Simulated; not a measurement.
## LDA, PBE, PBEsol and r²SCAN on Th

```xyz
1
Lattice="0.0000 2.5421 2.5421 2.5421 0.0000 2.5421 2.5421 2.5421 0.0000" Properties=species:S:1:pos:R:3 pbc="T T T"
Th    0.0000    0.0000    0.0000
```

Conventional cell: a = 5.084 Å, b = 5.084 Å, c = 5.084 Å, α = 90.00°, β = 90.00°, γ = 90.00°. Around Th (atom 1) lie 12 Th at 3.60 Å.

The cell is COD entry 9008485, as deposited and not checked against the literature; nothing was relaxed.

No spin–orbit coupling, which matters for the heavy atoms here.

One fixed cell is solved with several functionals by LAPW (all electrons), scalar-relativistically. A positive pressure means that the functional wants a larger cell.

Sampling and basis: a Γ-centred 14×14×14 k mesh, Fermi–Dirac smearing of 0.05 eV, basis error target 1 meV/atom, no spin polarisation.

```json
{"setting": "PBE", "P (GPa)": "?", "lowest level at Γ above −25 eV, from the valence-band top or, without a gap, the Fermi level (eV)": "-16.34"}
{"setting": "LDA", "P (GPa)": "-5.83", "lowest level at Γ above −25 eV, from the valence-band top or, without a gap, the Fermi level (eV)": "-16.37"}
{"setting": "PBEsol", "P (GPa)": "-4.41", "lowest level at Γ above −25 eV, from the valence-band top or, without a gap, the Fermi level (eV)": "-16.32"}
{"setting": "r²SCAN", "P (GPa)": "-1.36", "lowest level at Γ above −25 eV, from the valence-band top or, without a gap, the Fermi level (eV)": "?"}
```

Question: Give the missing entry: row "PBE", column "P (GPa)".

Answer: -1.28.

Question: Give the missing entry: row "r²SCAN", column "lowest level at Γ above −25 eV, from the valence-band top or, without a gap, the Fermi level (eV)".

Answer: -17.05.

Cost: 4 timed runs behind this took 11 to 13 s of wall time each, on one thread (processor not recorded). The program was a development build.
